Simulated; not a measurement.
## KNaCl$_{2}$: what changed settings do

All trials start from this input:

```yaml
crystal:
  lattice:
    - [2.0863204489, 1.2045376728, 6.9494889109]
    - [-2.0863204489, 1.2045376728, 6.9494889109]
    - [0.0, -2.4090753456, 6.9494889109]
  atoms:
    - { symbol: K, position: [0.5, 0.5, 0.5] }
    - { symbol: Na, position: [0.0, 0.0, 0.0] }
    - { symbol: Cl, position: [0.7404658, 0.7404658, 0.7404658] }
    - { symbol: Cl, position: [0.2595342, 0.2595342, 0.2595342] }
basis:
  ecutwfc: 420
kpoints:
  mp_grid: { grid: [6, 6, 6] }
hamiltonian:
  xc: pbe
scf:
  occupations: { method: gaussian, width: 0.1 }
output:
  forces: true
  stress: true
  eigenvalues: true
```

Command:

```bash
dft run input.yaml --threads 1 --pin off --max-ram 1331MiB --backend cpu --events-out ev --progress --plain --runs-dir out
```

The run converges in 6 SCF iterations on 32 irreducible k-points: pressure 1.07 GPa, largest force 0.032 eV/Å, gap on the sampled k-points 5.12 eV.

Settings here are deliberately varied, not converged. Each trial's input is given as a difference from the reference's; energies are extrapolated to zero smearing where there is one, and pressure is positive in compression. Charged cells sit in a uniform background, and their pressures hang on that convention.

Trial 1:

```diff
 basis:
-  ecutwfc: 420
+  ecutrho_ratio: 3
 kpoints:
-  mp_grid: { grid: [6, 6, 6] }
+  mp_grid: { grid: [3, 3, 3] }
 hamiltonian:
-  xc: pbe
+  xc: lda
 scf:
+  n_extra_bands: 5
+  max_iter: 80
+  convergence: { dr2_threshold: "1e-8 eV" }
```

The run converges in 7 SCF iterations on 6 irreducible k-points: pressure -1.93 GPa, largest force 0.067 eV/Å, gap on the sampled k-points 4.69 eV. It warns that the density cutoff lies under the recommended one; that the SCF threshold is loose for the stress.

Trial 2:

```diff
 basis:
+  xc_grid: 2
```

The run converges in 6 SCF iterations on 32 irreducible k-points: the reference's energy to 0.01 meV per atom, pressure 1.07 GPa, largest force 0.032 eV/Å, gap on the sampled k-points 5.12 eV.

Trial 3:

```diff
+total_charge: 2
 basis:
-  ecutwfc: 420
+  ecutwfc: "12 Ha"
 kpoints:
-  mp_grid: { grid: [6, 6, 6] }
+  mp_grid: { grid: [3, 3, 3] }
 hamiltonian:
-  xc: pbe
+  xc: rpbe
+  dispersion: d3bj
 scf:
-  occupations: { method: gaussian, width: 0.1 }
+  occupations: { method: cold, width: 0.05 }
 output:
+  dos: {}
```

The run converges in 14 SCF iterations on 6 irreducible k-points: pressure 3.14 GPa (with the neutralising background of the charged cell), largest force 0.461 eV/Å, no gap. It warns that the cutoff lies under the recommended one, 420 eV for these potentials. Forces of RPBE on these PAW sets can be off by 10 %.

Trial 4:

```diff
 basis:
-  ecutwfc: 420
+  ecutwfc: 330
 hamiltonian:
-  xc: pbe
+  xc: lda
+  dispersion: d3bj
 scf:
+  n_extra_bands: 8
```

The run converges in 6 SCF iterations on 32 irreducible k-points: pressure -3.27 GPa, largest force 0.052 eV/Å, gap on the sampled k-points 4.69 eV. It warns that the cutoff lies under the recommended one, 420 eV for these potentials; that the dispersion damping is borrowed from another functional.

Trial 5:

```diff
 basis:
-  ecutwfc: 420
+  ecutwfc: 290
+  precision: f64
 kpoints:
-  mp_grid: { grid: [6, 6, 6] }
+  mp_grid: { grid: [3, 3, 3] }
 hamiltonian:
-  xc: pbe
+  xc: r2scan
 scf:
+  mixing: { preconditioner: kerker_dos }
+  initial_density: { chi_scale: 0, normalization: atom }
+  max_iter: 30
+  convergence: { dr2_threshold: "1e-11 eV" }
```

The run converges in 9 SCF iterations on 6 irreducible k-points: pressure 0.17 GPa (unreliable at so low a cutoff), largest force 0.019 eV/Å (unreliable too), gap on the sampled k-points 5.82 eV. It warns that the cutoff lies under the recommended one, 500 eV for these potentials.

Trial 6:

```diff
 kpoints:
-  mp_grid: { grid: [6, 6, 6] }
+  mp_grid: { grid: [1, 4, 7], shift: [0.25, 0.25, 0.25] }
 hamiltonian:
-  xc: pbe
+  xc: lda
```

The run converges in 6 SCF iterations on 28 irreducible k-points: pressure -1.97 GPa, largest force 0.065 eV/Å, gap on the sampled k-points 5.46 eV. It warns that the mesh lowers the symmetry.

Trial 7:

```diff
 basis:
-  ecutwfc: 420
+  ecutwfc: "9 Ha"
 kpoints:
-  mp_grid: { grid: [6, 6, 6] }
+  mp_grid: { kspacing: 0.69 }
 hamiltonian:
-  xc: pbe
+  xc: lda
 scf:
-  occupations: { method: gaussian, width: 0.1 }
+  occupations: { method: fermi_dirac, width: "100 K" }
+  mixing: { beta: 0.24, ndim: 20 }
+  initial_density: { chi_scale: 0, normalization: atom }
+  max_iter: 82
```

The run converges in 8 SCF iterations on 6 irreducible k-points: pressure -1.97 GPa (unreliable at so low a cutoff), largest force 0.054 eV/Å (unreliable too), gap on the sampled k-points 4.68 eV. It warns that the cutoff lies under the recommended one, 420 eV for these potentials.

Trial 8:

```diff
 basis:
-  ecutwfc: 420
+  ecutwfc: "15 Ha"
 scf:
-  occupations: { method: gaussian, width: 0.1 }
+  occupations: { method: fermi_dirac }
 output:
-  forces: true
+  forces: false
```

The run converges in 6 SCF iterations on 32 irreducible k-points: energy 0.01 meV per atom above the reference, pressure 1.07 GPa, gap on the sampled k-points 5.12 eV. It warns that the cutoff lies under the recommended one, 420 eV for these potentials.

Trial 9:

```diff
 basis:
-  ecutwfc: 420
+  ecutwfc: 400
 hamiltonian:
-  xc: pbe
+  xc: pbesol
 scf:
+  n_extra_bands: 5
+  max_iter: 60
```

The run converges in 6 SCF iterations on 32 irreducible k-points: pressure -0.21 GPa, largest force 0.058 eV/Å, gap on the sampled k-points 4.95 eV. It warns that the cutoff lies under the recommended one, 420 eV for these potentials.

Trial 10:

```diff
 basis:
-  ecutwfc: 420
+  ecutwfc: "16 Ry"
 scf:
-  occupations: { method: gaussian, width: 0.1 }
+  occupations: { method: fermi_dirac }
+  max_iter: 30
+  convergence: { dr2_threshold: "1e-10 eV" }
```

The run converges in 8 SCF iterations on 32 irreducible k-points: energy 588 meV per atom above the reference, pressure 0.84 GPa (unreliable at so low a cutoff), largest force 0.026 eV/Å (unreliable too), gap on the sampled k-points 5.11 eV. It warns that the cutoff lies under the recommended one, 420 eV for these potentials.

Wall time of the runs with 4 atoms in the input: LDA single point (3 runs), 1.5 to 5.4 s each; RPBE+D3(BJ) single point, 3.4 s; r2SCAN single point, 5.5 s; LDA+D3(BJ) single point, 5.6 s; PBE single point (4 runs), 3.8 to 6.8 s each; PBEsol single point, 6.6 s. They ran on one thread (processor not recorded). Each time covers all that its run computed. The program was a development build.
